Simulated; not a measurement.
# MnFeAs: magnetic orders on one cell

Which pattern of moments lies lowest in MnFeAs with PBE? It is held at the cell as deposited in COD.

Computed with an electronic-structure code (DFT, PBE, plane waves, PAW, unless a step's input says otherwise).

**1. The system as given**

It takes space group P4/nmm (No. 129, tetragonal). Conventional cell: a = 3.743 Å, b = 3.743 Å, c = 5.995 Å, α = 90.00°, β = 90.00°, γ = 90.00°. Mn (site symmetry 4mm) has 5 As at 2.50 to 2.68 Å and 4 Fe at 2.72 Å as nearest neighbours. Fe (site symmetry -4m2) has 4 As at 2.41 Å and 4 Fe at 2.65 Å and 4 Mn at 2.72 Å as nearest neighbours. As (site symmetry 4mm) has 4 Fe at 2.41 Å and 5 Mn at 2.50 to 2.68 Å as nearest neighbours.

Structure file:

```xyz
6
Lattice="3.7429 0.0000 0.0000 0.0000 3.7429 0.0000 0.0000 0.0000 5.9947" Properties=species:S:1:pos:R:3 pbc="T T T"
Mn    0.0000    1.8715    1.9741
Mn    1.8715    0.0000    4.0206
Fe    0.0000    0.0000    0.0000
Fe    1.8715    1.8715    0.0000
As    0.0000    1.8715    4.4720
As    1.8715    0.0000    1.5227
```

**2. Start: parallel**

The input, input.yaml:

```yaml
crystal:
  lattice:
    - [3.7429, 0.0, 0.0]
    - [0.0, 3.7429, 0.0]
    - [0.0, 0.0, 5.9947]
  atoms:
    - { symbol: Mn, position: [0.0, 0.5, 0.3293], spin: 4.5 }
    - { symbol: Mn, position: [0.5, 0.0, 0.6707], spin: 4.5 }
    - { symbol: Fe, position: [0.0, 0.0, 0.0], spin: 4.0 }
    - { symbol: Fe, position: [0.5, 0.5, 0.0], spin: 4.0 }
    - { symbol: As, position: [0.0, 0.5, 0.746] }
    - { symbol: As, position: [0.5, 0.0, 0.254] }
  symmetry: { tolerance: 0.0003 }
hamiltonian:
  xc: pbe
  pseudopotentials: { kind: paw }
basis:
  ecutwfc: 420
magnetization:
  spin_polarized: true
scf:
  occupations: { method: fermi_dirac, width: 0.05 }
kpoints:
  mp_grid: { grid: [8, 8, 5], shift: [0, 0, 0] }
output:
  forces: true
  stress: true
  eigenvalues: true
```

The run is started by

```bash
$ dft run input.yaml --threads 2 --pin off --max-ram 5120MiB --backend cpu --events-out ev --progress --plain --runs-dir out
```

The program printed, cut to the lines that bear on the results:

```text
[...]
Pseudopotentials: kind: paw
Pseudopotential: Mn, paw, valence charge 15, recommended cutoff 420 eV (normal), Mn.paw
Pseudopotential: Fe, paw, valence charge 16, recommended cutoff 420 eV (normal), Fe.paw
Pseudopotential: As, paw, valence charge 15, recommended cutoff 420 eV (normal), As.paw
Functional definition: PBE
[...]
Crystal: 6 atoms, lattice volume = 83.982 Å³
Basis set: ecut = 420 eV, 1653 PW (Γ), exchange–correlation on 54×54×90 points (8 copies of the dense FFT grid, shifted against one another)
Bands: 66, of which v1, the nominal top of the filled ones, is band 46 counted from 1 (45 counted from 0)
Symmetry: 16 space group operations
Space group: P4/nmm (ITA 129), of the structure as read, at distance tolerance 1.3e-3 Å
Magnetic group: BNS 129.411 (UNI 1071), of the structure as read, at distance tolerance 1.3e-3 Å
k-points: 45 of 320
[...]
Starting moments: Σ|m| = 17 μB on 4 of 6 sites
[...]
SCF iter   1: F=—  HF=-26470.836280 eV  |F-HF|=—  |Δ(HF+E_count)|=         —  Δρ=1.65e-1 (↑1.65e-1 ↓1.30e-1)  dr2=2.91e0  dr2_m=1.65e1  M=9.192 μB ∫|m|=9.888 μB  β_m=0.30  ethr=3.10e-3  ⟨swp⟩=5.7  Hψ=20192  notcnv=0  defer=20
[...]
spin=Collinear: Kerker preconditioning applied to the charge; magnetization (m = ρ↑ − ρ↓) channel mixes plain (no charge-response kernel on spin).
[...]
SCF iter  25: F=-26471.706325 eV  HF=-26471.706325 eV  |F-HF|=6.65e-8  |Δ(HF+E_count)|=  7.28e-12  Δρ=4.54e-6 (↑4.54e-6 ↓3.94e-6)  dr2=7.29e-8  dr2_m=5.67e-10  M=4.475 μB ∫|m|=9.849 μB  ethr=9.06e-11  ⟨swp⟩=8.1  Hψ=27872  notcnv=0
[...]
SCF converged after 25 iterations
Magnetization: 4.4753 μB (48.2376 up, 43.7624 down)
Absolute magnetization: 9.8555 μB (∫|ρ↑−ρ↓|, with the PAW one-centre terms)
Spin contamination: 2.4424 ħ² per cell (⟨S²⟩ above its minimum at these occupations)
Per-site moments (μB) at R_I (Å): [(3.3382696388704383, 1.0304214896250004), (3.338269638870438, 1.0304214896250001), (-1.2119890295066702, 0.9952112582105044), (-1.2119890295066704, 0.9952112582105044), (-0.012493628779050024, 0.9952112582105044), (-0.012493628779050707, 0.9952112582105044)]
Free energy (F): -26471.706325 eV
[...]
E sigma→0 (E₀):  -26471.684555 eV
Entropy (-TS):   -0.043540 eV (-7.257 meV/atom)
Fermi energy:    16.193389 eV
[...]
--- Forces (eV/Å), atoms counted from 1 ---
  atom   1  Mn    -0.00000000     0.00000000    -0.07441843
  atom   2  Mn     0.00000000     0.00000000     0.07441843
  atom   3  Fe     0.00000000     0.00000000     0.00000000
  atom   4  Fe    -0.00000000     0.00000000    -0.00000000
  atom   5  As    -0.00000000     0.00000000    -0.48882032
  atom   6  As     0.00000000     0.00000000     0.48882032
[...]
--- Stress (GPa, compression-positive) ---
       -4.926986      -0.000000       0.000000
       -0.000000      -4.926986       0.000000
        0.000000       0.000000       0.862350
  P = ⅓ Tr σ = -2.9972 GPa (-29.972 kbar)
--- Band table (eV; the first three rows and the last of 90) ---
[...]
```

It took 22 s on 2 threads of Intel Xeon 6975P-C (Granite Rapids), shared host; peak memory 0.88 GiB.

**3. Start: signs ++−−**

input.yaml: that of step 2 with these lines changed.

```diff
@@ -8,4 +8,4 @@
     - { symbol: Mn, position: [0.5, 0.0, 0.6707], spin: 4.5 }
-    - { symbol: Fe, position: [0.0, 0.0, 0.0], spin: 4.0 }
-    - { symbol: Fe, position: [0.5, 0.5, 0.0], spin: 4.0 }
+    - { symbol: Fe, position: [0.0, 0.0, 0.0], spin: -4.0 }
+    - { symbol: Fe, position: [0.5, 0.5, 0.0], spin: -4.0 }
     - { symbol: As, position: [0.0, 0.5, 0.746] }
```

The run is started by

```bash
$ dft run input.yaml --threads 2 --pin off --max-ram 5120MiB --backend cpu --events-out ev --progress --plain --runs-dir out
```

The program printed, cut to the lines that bear on the results:

```text
[...]
[... 5 set-up lines as earlier in the session ...]
[...]
Crystal: 6 atoms, lattice volume = 83.982 Å³
Basis set: ecut = 420 eV, 1653 PW (Γ), exchange–correlation on 54×54×90 points (8 copies of the dense FFT grid, shifted against one another)
Bands: 66, of which v1, the nominal top of the filled ones, is band 46 counted from 1 (45 counted from 0)
[... 2 set-up lines as earlier in the session ...]
Magnetic group: BNS 129.411 (UNI 1071), of the structure as read, at distance tolerance 1.3e-3 Å
k-points: 45 of 320
[...]
Free energy (F): -26471.706325 eV
[...]
E sigma→0 (E₀):  -26471.684553 eV
Entropy (-TS):   -0.043544 eV (-7.257 meV/atom)
Fermi energy:    16.193377 eV
[...]
--- Forces (eV/Å), atoms counted from 1 ---
  atom   1  Mn    -0.00000000     0.00000000    -0.07451048
  atom   2  Mn     0.00000000     0.00000000     0.07451048
  atom   3  Fe     0.00000000     0.00000000     0.00000000
  atom   4  Fe    -0.00000000     0.00000000    -0.00000000
  atom   5  As    -0.00000000     0.00000000    -0.48868176
  atom   6  As     0.00000000     0.00000000     0.48868176
[...]
--- Stress (GPa, compression-positive) ---
       -4.927323      -0.000000       0.000000
       -0.000000      -4.927323       0.000000
        0.000000       0.000000       0.861361
  P = ⅓ Tr σ = -2.9978 GPa (-29.978 kbar)
--- Band table (eV; the first three rows and the last of 90) ---
[...]
```

Wall time 16 s (2 threads of Intel Xeon 6975P-C (Granite Rapids), shared host); peak memory 0.77 GiB.

**4. Start: signs +−+−**

input.yaml: that of step 3 with these lines changed.

```diff
@@ -7,4 +7,4 @@
     - { symbol: Mn, position: [0.0, 0.5, 0.3293], spin: 4.5 }
-    - { symbol: Mn, position: [0.5, 0.0, 0.6707], spin: 4.5 }
-    - { symbol: Fe, position: [0.0, 0.0, 0.0], spin: -4.0 }
+    - { symbol: Mn, position: [0.5, 0.0, 0.6707], spin: -4.5 }
+    - { symbol: Fe, position: [0.0, 0.0, 0.0], spin: 4.0 }
     - { symbol: Fe, position: [0.5, 0.5, 0.0], spin: -4.0 }
```

The run is started by

```bash
$ dft run input.yaml --threads 2 --pin off --max-ram 5120MiB --backend cpu --events-out ev --progress --plain --runs-dir out
```

The program printed, cut to the lines that bear on the results:

```text
[...]
[... 5 set-up lines as earlier in the session ...]
[...]
Crystal: 6 atoms, lattice volume = 83.982 Å³
Basis set: ecut = 420 eV, 1653 PW (Γ), exchange–correlation on 54×54×90 points (8 copies of the dense FFT grid, shifted against one another)
Bands: 66, of which v1, the nominal top of the filled ones, is band 46 counted from 1 (45 counted from 0)
Symmetry: 4 space group operations
Space group: Pmm2 (ITA 25), of the structure as read, at distance tolerance 1.3e-3 Å
Magnetic group: BNS 59.408 (UNI 506), of the structure as read, at distance tolerance 1.3e-3 Å
k-points: 75 of 320 (time reversal used)
[...]
Starting moments: Σ|m| = 17 μB on 4 of 6 sites
[...]
WARN: the starting moments were not kept: 1 of 4 ended reversed and 3 kept their direction, counting a site from 0.1 μB. The largest reversed, site 3 (counted from 0, in the order of the report's site_moments_mub), started with -4.0 μB and closes at +9.4e-1 μB in its sphere. The starting [...]
Spin contamination: 3.3831 ħ² per cell (⟨S²⟩ above its minimum at these occupations)
Per-site moments (μB) at R_I (Å): [(3.3066456452454944, 1.0304214896250004), (-3.236513842633481, 1.0304214896250001), (0.9389534610551779, 0.9952112582105044), (0.9388831524304546, 0.9952112582105044), (-0.020331589192942524, 0.9952112582105044), (-0.020284418226492573, 0.9952112582105044)]
Free energy (F): -26471.710477 eV
[...]
E sigma→0 (E₀):  -26471.689231 eV
Entropy (-TS):   -0.042491 eV (-7.082 meV/atom)
Fermi energy:    16.308989 eV
[...]
--- Forces (eV/Å), atoms counted from 1 ---
  atom   1  Mn    -0.00000000     0.00000000    -0.11229564
  atom   2  Mn    -0.00000000     0.00000000    -0.18866732
  atom   3  Fe    -0.00000000     0.00000000    -0.10969708
  atom   4  Fe    -0.00000000     0.00000000    -0.10970877
  atom   5  As     0.00000000     0.00000000     0.28447009
  atom   6  As     0.00000000     0.00000000     0.23588822
[...]
--- Stress (GPa, compression-positive) ---
       -3.627716       0.000000      -0.000000
        0.000000      -3.627792       0.000000
       -0.000000       0.000000      -6.623982
  P = ⅓ Tr σ = -4.6265 GPa (-46.265 kbar)
--- Band table (eV; the first three rows and the last of 150) ---
[...]
```

Run time: 3.1 min. Hardware: 2 threads of Intel Xeon 6975P-C (Granite Rapids), shared host; peak memory 2.6 GiB.

**5. Start: signs +++−**

input.yaml: that of step 4 with these lines changed.

```diff
@@ -7,3 +7,3 @@
     - { symbol: Mn, position: [0.0, 0.5, 0.3293], spin: 4.5 }
-    - { symbol: Mn, position: [0.5, 0.0, 0.6707], spin: -4.5 }
+    - { symbol: Mn, position: [0.5, 0.0, 0.6707], spin: 4.5 }
     - { symbol: Fe, position: [0.0, 0.0, 0.0], spin: 4.0 }
```

The run is started by

```bash
$ dft run input.yaml --threads 2 --pin off --max-ram 5120MiB --backend cpu --events-out ev --progress --plain --runs-dir out
```

The program printed, cut to the lines that bear on the results:

```text
[...]
[... 5 set-up lines as earlier in the session ...]
[...]
Crystal: 6 atoms, lattice volume = 83.982 Å³
Basis set: ecut = 420 eV, 1653 PW (Γ), exchange–correlation on 54×54×90 points (8 copies of the dense FFT grid, shifted against one another)
Bands: 66, of which v1, the nominal top of the filled ones, is band 46 counted from 1 (45 counted from 0)
Symmetry: 8 space group operations
Space group: P-4m2 (ITA 115), of the structure as read, at distance tolerance 1.3e-3 Å
Magnetic group: BNS 115.283 (UNI 943), of the structure as read, at distance tolerance 1.3e-3 Å
k-points: 45 of 320 (time reversal used)
[...]
Free energy (F): -26471.625850 eV
[...]
E sigma→0 (E₀):  -26471.608113 eV
Entropy (-TS):   -0.035473 eV (-5.912 meV/atom)
Fermi energy:    16.120305 eV
[...]
--- Forces (eV/Å), atoms counted from 1 ---
  atom   1  Mn    -0.00000000     0.00000000    -0.35477698
  atom   2  Mn     0.00000000    -0.00000000     0.35477698
  atom   3  Fe     0.00000000    -0.00000000     0.00000000
  atom   4  Fe    -0.00000000     0.00000000    -0.00000000
  atom   5  As    -0.00000000     0.00000000     0.39259939
  atom   6  As     0.00000000    -0.00000000    -0.39259939
[...]
--- Stress (GPa, compression-positive) ---
       -5.954149       0.000000      -0.000000
        0.000000      -5.954149      -0.000000
       -0.000000      -0.000000      -5.181083
  P = ⅓ Tr σ = -5.6965 GPa (-56.965 kbar)
--- Band table (eV; the first three rows and the last of 90) ---
[...]
```

Wall time 30 s (2 threads of Intel Xeon 6975P-C (Granite Rapids), shared host); peak memory 0.72 GiB.

**6. Start: signs +−++**

input.yaml: that of step 5 with these lines changed.

```diff
@@ -7,5 +7,5 @@
     - { symbol: Mn, position: [0.0, 0.5, 0.3293], spin: 4.5 }
-    - { symbol: Mn, position: [0.5, 0.0, 0.6707], spin: 4.5 }
+    - { symbol: Mn, position: [0.5, 0.0, 0.6707], spin: -4.5 }
     - { symbol: Fe, position: [0.0, 0.0, 0.0], spin: 4.0 }
-    - { symbol: Fe, position: [0.5, 0.5, 0.0], spin: -4.0 }
+    - { symbol: Fe, position: [0.5, 0.5, 0.0], spin: 4.0 }
     - { symbol: As, position: [0.0, 0.5, 0.746] }
@@ -28 +28,5 @@
   eigenvalues: true
+  write_density: true
+  write_potential: true
+  elf: true
+  volumetric_format: npy
```

The run is started by

```bash
$ dft run input.yaml --threads 2 --pin off --max-ram 5120MiB --backend cpu --events-out ev --progress --plain --runs-dir out
```

The program printed, cut to the lines that bear on the results:

```text
[...]
[... 5 set-up lines as earlier in the session ...]
[...]
Crystal: 6 atoms, lattice volume = 83.982 Å³
Basis set: ecut = 420 eV, 1653 PW (Γ), exchange–correlation on 54×54×90 points (8 copies of the dense FFT grid, shifted against one another)
Bands: 66, of which v1, the nominal top of the filled ones, is band 46 counted from 1 (45 counted from 0)
[... 1 set-up line as earlier in the session ...]
Space group: P4mm (ITA 99), of the structure as read, at distance tolerance 1.3e-3 Å
Magnetic group: BNS 99.163 (UNI 823), of the structure as read, at distance tolerance 1.3e-3 Å
k-points: 45 of 320 (time reversal used)
[...]
Free energy (F): -26471.710477 eV
[...]
E sigma→0 (E₀):  -26471.689231 eV
Entropy (-TS):   -0.042491 eV (-7.082 meV/atom)
Fermi energy:    16.308939 eV
[...]
--- Forces (eV/Å), atoms counted from 1 ---
  atom   1  Mn    -0.00000000    -0.00000000    -0.11240155
  atom   2  Mn    -0.00000000     0.00000000    -0.18854930
  atom   3  Fe    -0.00000000     0.00000000    -0.10970980
  atom   4  Fe    -0.00000000    -0.00000000    -0.10970980
  atom   5  As     0.00000000    -0.00000000     0.28462548
  atom   6  As     0.00000000     0.00000000     0.23573330
[...]
--- Stress (GPa, compression-positive) ---
       -3.627335       0.000000      -0.000000
        0.000000      -3.627335      -0.000000
       -0.000000      -0.000000      -6.624427
  P = ⅓ Tr σ = -4.6264 GPa (-46.264 kbar)
--- Band table (eV; the first three rows and the last of 90) ---
[...]
```

Run time: 93 s. Hardware: 2 threads of Intel Xeon 6975P-C (Granite Rapids), shared host; peak memory 1.7 GiB.

**7. Start: no spin**

The input, input.yaml:

```yaml
crystal:
  lattice:
    - [3.7429, 0.0, 0.0]
    - [0.0, 3.7429, 0.0]
    - [0.0, 0.0, 5.9947]
  atoms:
    - { symbol: Mn, position: [0.0, 0.5, 0.3293] }
    - { symbol: Mn, position: [0.5, 0.0, 0.6707] }
    - { symbol: Fe, position: [0.0, 0.0, 0.0] }
    - { symbol: Fe, position: [0.5, 0.5, 0.0] }
    - { symbol: As, position: [0.0, 0.5, 0.746] }
    - { symbol: As, position: [0.5, 0.0, 0.254] }
  symmetry: { tolerance: 0.0003 }
hamiltonian:
  xc: pbe
  pseudopotentials: { kind: paw }
basis:
  ecutwfc: 420
magnetization:
  spin_polarized: false
scf:
  occupations: { method: fermi_dirac, width: 0.05 }
kpoints:
  mp_grid: { grid: [8, 8, 5], shift: [0, 0, 0] }
output:
  forces: true
  stress: true
  eigenvalues: true
```

The run is started by

```bash
$ dft run input.yaml --threads 2 --pin off --max-ram 5120MiB --backend cpu --events-out ev --progress --plain --runs-dir out
```

The program printed, cut to the lines that bear on the results:

```text
[...]
[... 5 set-up lines as earlier in the session ...]
[...]
Crystal: 6 atoms, lattice volume = 83.982 Å³
Basis set: ecut = 420 eV, 1653 PW (Γ), exchange–correlation on 54×54×90 points (8 copies of the dense FFT grid, shifted against one another)
Bands: 56, of which v1, the nominal top of the filled ones, is band 46 counted from 1 (45 counted from 0)
[... 2 set-up lines as earlier in the session ...]
k-points: 45 of 320
[...]
SCF iter   8: F=-26470.053102 eV  HF=-26470.053102 eV  |F-HF|=1.08e-8  |Δ(HF+E_count)|=   5.97e-9  Δρ=5.28e-6  dr2=2.16e-8  ethr=1.09e-10  ⟨swp⟩=5.7  Hψ=9418  notcnv=0
[...]
SCF converged after 8 iterations
Free energy (F): -26470.053102 eV
[...]
E sigma→0 (E₀):  -26470.011553 eV
Entropy (-TS):   -0.083099 eV (-13.850 meV/atom)
Fermi energy:    15.893581 eV
[...]
--- Forces (eV/Å), atoms counted from 1 ---
  atom   1  Mn    -0.00000000     0.00000000    -0.01347103
  atom   2  Mn     0.00000000     0.00000000     0.01347103
  atom   3  Fe     0.00000000     0.00000000     0.00000000
  atom   4  Fe    -0.00000000     0.00000000    -0.00000000
  atom   5  As    -0.00000000     0.00000000    -0.75749580
  atom   6  As     0.00000000     0.00000000     0.75749580
[...]
--- Stress (GPa, compression-positive) ---
      -17.283436       0.000000       0.000000
        0.000000     -17.283436       0.000000
        0.000000       0.000000     -22.473662
  P = ⅓ Tr σ = -19.0135 GPa (-190.135 kbar)
--- Band table (eV; the first three rows and the last of 45) ---
[...]
```

Run time: 3.3 s. Hardware: 2 threads of Intel Xeon 6975P-C (Granite Rapids), shared host; peak memory 0.53 GiB.

**8. The orders side by side**

Signs and moments follow the atoms Mn1, Mn2, Fe3, Fe4; moments are those inside the atoms' spheres.

| start | moments at the end (μB) | net moment (μB/cell) | above the lowest (meV/atom) | gap on the mesh (eV) | pressure (GPa) |
| --- | --- | --- | --- | --- | --- |
| parallel | +3.34, +3.34, -1.21, -1.21 | 4.48 | 0.8 | 0.00 | -3.0 |
| signs ++−− | +3.34, +3.34, -1.21, -1.21 | 4.48 | 0.8 | 0.00 | -3.0 |
| signs +−+− | +3.31, -3.24, +0.94, +0.94 | 1.91 | 0.0 | 0.00 | -4.6 |
| signs +++− | +3.21, +3.21, +0.88, +0.88 | 8.24 | 13.5 | 0.00 | -5.7 |
| signs +−++ | +3.31, -3.24, +0.94, +0.94 | 1.91 | 0.0 | 0.00 | -4.6 |
| no spin | none | 0.00 | 279.6 | 0.00 | -19.0 |

What this shows: The lowest end, reached from «signs +−++» and «signs +−+−», has moments +3.31, -3.24, +0.94, +0.94 μB; the next state with moments, from «parallel», lies 0.8 meV/atom higher, too little to settle the order. Letting moments form gains 280 meV/atom against the run without spin. The lowest state stands under -4.6 GPa at this fixed cell, so relaxing could change the energy differences. Moments flip against the start in «parallel», «signs +−+−», «signs +++−». Only collinear patterns that fit this cell were tried.
